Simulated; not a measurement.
TaNi3, 4 atoms in the cell. The structure is tetragonal, space group I4/mmm (No. 139). The conventional cell has a = 3.627 Å, b = 3.627 Å, c = 7.455 Å, α = 90.00°, β = 90.00°, γ = 90.00°. Around Ta (site symmetry 4/mmm) lie 12 Ni at 2.56 to 2.60 Å. Ni (site symmetry 4/mmm) has 4 Ta at 2.56 Å and 8 Ni at 2.60 Å as nearest neighbours. Ni (site symmetry -4m2) is surrounded by 8 Ni at 2.56 to 2.60 Å and 4 Ta at 2.60 Å. 

| Quantity | Value |
| --- | --- |
| Program | unnamed code |
| Task | single point |
| Functional | PBE |
| Potentials or basis | built-in PAW |
| Cutoff | 420 eV (not typed: the program's choice for these potentials) |
| k mesh | 9 × 9 × 9 |
| Occupations | fermi-dirac, width 0.05 eV |
| Spin | collinear spin, ferromagnetic start |
| Starting moments | [0.0, 1.5, 1.5, 1.5] μB |
| Fixed moment | 4.5 μB |

Potentials or basis: built-in PAW.

Run with:

```console
$ dft run input.yaml --threads 2 --pin off --max-ram 5632MiB --backend cpu --events-out ev --progress --plain --runs-dir out
```

Hardware: 2 threads of Arm Neoverse V1, on a shared host.

How long does it take, and how much memory?

Run time: 21 s on 2 threads of Arm Neoverse V1 (shared host), peak memory 0.52 GiB. Counts: scf iterations 13, plane waves 977, k points 75, bands 43.
